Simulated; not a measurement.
Crystal: Ta2O5.

```
Ta O
1.0
     3.40078    0.00000    0.00000
    -0.00806    3.86025    0.00000
    -0.69986   -0.10829    8.18171
Ta O
2 5
Direct
  0.51129 0.99623 0.53826
  0.90726 0.00856 0.98015
  0.58029 0.00034 0.77399
  0.98289 0.98619 0.43012
  0.47247 0.00858 0.10143
  0.49368 0.49348 0.54791
  0.99212 0.50661 0.95813
```

The cell comes from a database or a generator and needn't be the stable form of this composition.

| Item | Value |
| --- | --- |
| Program | unnamed code |
| Task | relaxation of cell and atoms |
| Functional | BLYP |
| Dispersion | D3(BJ) |
| Potentials or basis | built-in PAW |
| Cutoff | 420 eV (not typed: the program's choice for these potentials) |
| k mesh | 8 × 7 × 4 |
| Occupations | fermi-dirac, width 0.05 eV |
| Spin | no spin polarisation |

At the start: volume 15.34 Å³/atom.

Problem. Where does the relaxation end?

Solution. It ends after 25 steps and the volume is 14.10 Å³/atom (-8.1 %); space group C2/m (No. 12, to 0.05 Å).

Step by step:
```csv
step,energy change (eV),largest force (eV/Å),volume (Å³)
1,0.0000,0.2006,107.41
2,-0.1157,0.2049,101.73
3,-0.1842,0.6171,98.48
4,-0.4068,0.7295,96.00
5,-0.7309,1.0678,93.79
6,-0.7676,1.2799,96.89
7,-0.9541,0.3498,97.41
8,-0.9781,0.5445,97.35
9,-0.9973,0.0818,97.97
10,-0.9986,0.0558,97.97
11,-0.9990,0.0115,97.99
12,-0.9990,0.0014,97.99
13,-0.9989,0.0086,98.00
14,-0.9988,0.0101,98.03
15,-0.9989,0.0069,98.02
16,-0.9989,0.0003,98.03
17,-1.0928,0.0091,98.03
18,-1.1062,0.0612,98.58
19,-1.1076,0.0036,98.63
20,-1.1075,0.0006,98.66
21,-1.1125,0.0013,98.66
22,-1.1127,0.0013,98.71
23,-1.1130,0.0012,98.71
24,-1.1130,0.0006,98.71
25,-1.1131,0.0006,98.71
```

Final structure:
```cif
data_structure
_symmetry_space_group_name_H-M 'P 1'
_symmetry_Int_Tables_number 1
_cell_length_a 3.8538
_cell_length_b 3.8955
_cell_length_c 6.8494
_cell_angle_alpha 90.224
_cell_angle_beta 106.261
_cell_angle_gamma 90.002
_cell_volume 98.71
loop_
_atom_site_label
_atom_site_type_symbol
_atom_site_fract_x
_atom_site_fract_y
_atom_site_fract_z
_atom_site_occupancy
Ta1 Ta 0.56019 0.97859 0.47104 1
Ta2 Ta 0.85123 0.02142 0.05182 1
O1 O 0.70570 0.99999 0.76143 1
O2 O 0.02050 0.99906 0.39167 1
O3 O 0.39093 0.00093 0.13118 1
O4 O 0.55658 0.49382 0.46502 1
O5 O 0.85488 0.50618 0.05784 1
```

Caveat: the plane-wave basis is chosen anew once the cell has moved, so the energies of steps on either side of that aren't comparable; the pressure holds a Pulay correction of +0.7 GPa for the finite cutoff; the PAW data sets come from PBE, with cores solved anew for the run's functional, which leaves a small shift of forces and pressure.

Run time: the BLYP+D3(BJ) cell relaxation behind this (7 atoms in its input) took 5.3 min of wall time on 4 threads of Arm Neoverse V2, with a peak memory of 0.63 GiB. Command: `dft run input.yaml --threads 4 --pin off --max-ram 11264MiB --backend cpu --events-out ev --progress --plain --runs-dir out`. The host was shared with other jobs. The program was a development build.
